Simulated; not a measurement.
**Convergence of EuP**

```
Eu P
1.0
     0.00000    2.95807    2.95807
     2.95807    0.00000    2.95807
     2.95807    2.95807    0.00000
Eu P
1 1
Direct
  0.00000 0.00000 0.00000
  0.50000 0.50000 0.50000
```

Atom numbers follow the list: Eu1, P2.

The cell is the one relaxed in the Materials Project (mp-20300), not relaxed further here; entries there can be hypothetical.

Where the f shell is localised, expect the real compound to differ from this run without U.

Other magnetic orders may lie lower; this is the state that the run reached.

Spin–orbit coupling is left out, though it moves levels of the heavy atoms by tenths of an eV or more.

Theory: DFT, PBEsol, PAW with the program's default frozen-core files, scalar-relativistic.

Sampling and basis: a Γ-centred 10×10×10 k mesh, Fermi–Dirac smearing of 0.05 eV, cutoff 420 eV, spin-polarised from start moments Eu1 7 μB; the PAW files were made with PBE, and the program remakes their frozen cores for this functional. One setting is then changed at a time.

P includes the program's estimate of the Pulay (finite-basis) term, listed apart; without it the pressure would be far more sensitive to the cutoff.

```tsv
PAW cutoff (eV)	free energy less the base's (meV/atom)	P (GPa)	Pulay term in P (GPa)	moment (μB)
420 (base)	0.0	-4.40	0.05	6.231
150	35246	-42.79	776.50	6.457
300	80.8	-4.25	5.15	6.240
350	5.1	-4.39	0.40	6.231
500	-1.6	-4.39	0.02	6.231
600	-1.9	-4.39	0.00	6.231
```

Run times: 6 timed runs behind this (inputs of 2 atoms) took 8.3 to 18 s of wall time each (median 12 s), on one thread of Arm Neoverse V1 (where recorded). Some hosts were shared, and the program was a development build.
